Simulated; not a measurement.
# Rb2MnF4 (I4/mmm): energies of magnetic orders

An exercise on one series of results from a longer session: the logs are not shown, and one member is left open.

Computed with an electronic-structure code (DFT r²SCAN, scalar-relativistic, plane waves, PAW, unless a step's input says otherwise).

### Starting point

The structure is tetragonal, space group I4/mmm (No. 139). Conventional cell: a = 4.229 Å, b = 4.229 Å, c = 13.837 Å, α = 90.00°, β = 90.00°, γ = 90.00°. Rb (site symmetry 4mm) has 9 F at 2.79 to 2.99 Å as nearest neighbours. Around Mn (site symmetry 4/mmm) lie 6 F at 2.11 Å. Around F (site symmetry 4mm) lie 1 Mn at 2.11 Å and 5 Rb at 2.79 to 2.99 Å. F (site symmetry mmm) has 2 Mn at 2.11 Å and 4 Rb at 2.93 Å as nearest neighbours.

Coordinates:

```
Rb Mn F
1.0
    -2.11430    2.11430    6.91864
     2.11430   -2.11430    6.91864
     2.11430    2.11430   -6.91864
Rb Mn F
2 1 4
Direct
  0.35348 0.35348 0.00000
  0.64652 0.64652 0.00000
  0.00000 0.00000 0.00000
  0.15218 0.15218 0.00000
  0.84782 0.84782 0.00000
  0.50000 0.00000 0.50000
  0.00000 0.50000 0.50000
```

An earlier run at r²SCAN left this cell at 17.673 Å³/atom and 0.00 GPa (8×8×8 mesh).

Set-up of the first run:

File input.yaml:

```yaml
crystal:
  lattice:
    - [4.2285971038, 0.0, 0.0]
    - [0.0, 4.2285971038, 0.0]
    - [0.0, 0.0, 13.8372768346]
  atoms:
    - { symbol: Rb, position: [0.0, 0.0, 0.3534849956] }
    - { symbol: Rb, position: [0.0, 0.0, 0.6465150044] }
    - { symbol: Mn, position: [0.0, 0.0, 0.0], spin: 5.0 }
    - { symbol: F, position: [0.0, 0.0, 0.1521771998] }
    - { symbol: F, position: [0.0, 0.0, 0.8478228002] }
    - { symbol: F, position: [0.0, 0.5, 0.0] }
    - { symbol: F, position: [0.5, 0.0, 0.0] }
    - { symbol: Rb, position: [0.5, 0.5, 0.8534849956] }
    - { symbol: Rb, position: [0.5, 0.5, 1.1465150044] }
    - { symbol: Mn, position: [0.5, 0.5, 0.5], spin: -5.0 }
    - { symbol: F, position: [0.5, 0.5, 0.6521771998] }
    - { symbol: F, position: [0.5, 0.5, 1.3478228002] }
    - { symbol: F, position: [0.5, 1.0, 0.5] }
    - { symbol: F, position: [1.0, 0.5, 0.5] }
basis:
  ecutwfc: 500
  ecutrho_ratio: 4
kpoints:
  mp_grid: { grid: [6, 6, 2] }
hamiltonian:
  xc: r2scan
scf:
  occupations: { method: gaussian, width: 0.05 }
  lower_state_search: "off"
output:
  forces: true
  stress: true
  eigenvalues: true
  populations: true
magnetization:
  spin_polarized: true
```

On the command line:

```console
> dft run input.yaml --threads 4 --pin off --max-ram 10240MiB --backend cpu --events-out ev --progress --plain --runs-dir out
```

Steps of the session up to this table: Antiferromagnetic, propagation vector (1, 1, 1); Antiferromagnetic, propagation vector (1/2, 1/2, 0); Antiferromagnetic, propagation vector (1/2, 0, 1/2); No spin polarisation.

One table of the session follows, with a row left open; its other results are not shown here.

It belongs to the step «The orders side by side». 

| order | above the lowest (meV/atom) | largest moment (μB) | pressure (GPa) | gap on the mesh (eV) |
| --- | --- | --- | --- | --- |
| ferromagnetic | 4.8 | 4.23 | 0.0 | 2.28 |
| antiferromagnetic, propagation vector (1, 1, 1) | 4.8 | 4.23 | 0.0 | 2.42 |
| antiferromagnetic, propagation vector (1/2, 1/2, 0) | ? | ? | ? | ? |
| antiferromagnetic, propagation vector (1/2, 0, 1/2) | 2.3 | 4.22 | -0.1 | 2.73 |
| no spin polarisation | 547.6 | 0.00 | -6.2 | 0.00 |

Q: Estimate the row for antiferromagnetic, propagation vector (1/2, 1/2, 0) from the others.

The run gave: above the lowest (meV/atom): 0.0; largest moment (μB): 4.21; pressure (GPa): -0.2; gap on the mesh (eV): 3.17. In the column «above the lowest (meV/atom)» it is the lowest.

The first row is the run of the earlier session that started with parallel moments (-1958.3170 eV/atom).

Caveats from the session: Only these orders were tried, at zero temperature; the one found in experiment may not be among them. Warnings in the runs' records: stability check not made.

Wall time of the runs, where recorded: r2SCAN single point (4 runs, 7 to 14 atoms), 3.7 to 22 s each; r2SCAN fixed-volume relaxation (7 atoms), 21 s; r2SCAN cell relaxation (14 atoms), 47 s. They ran on 4 threads of AMD EPYC 9R45 (Zen 5). Each time covers all that its run computed. The hosts were shared with other jobs. The program was a development build.
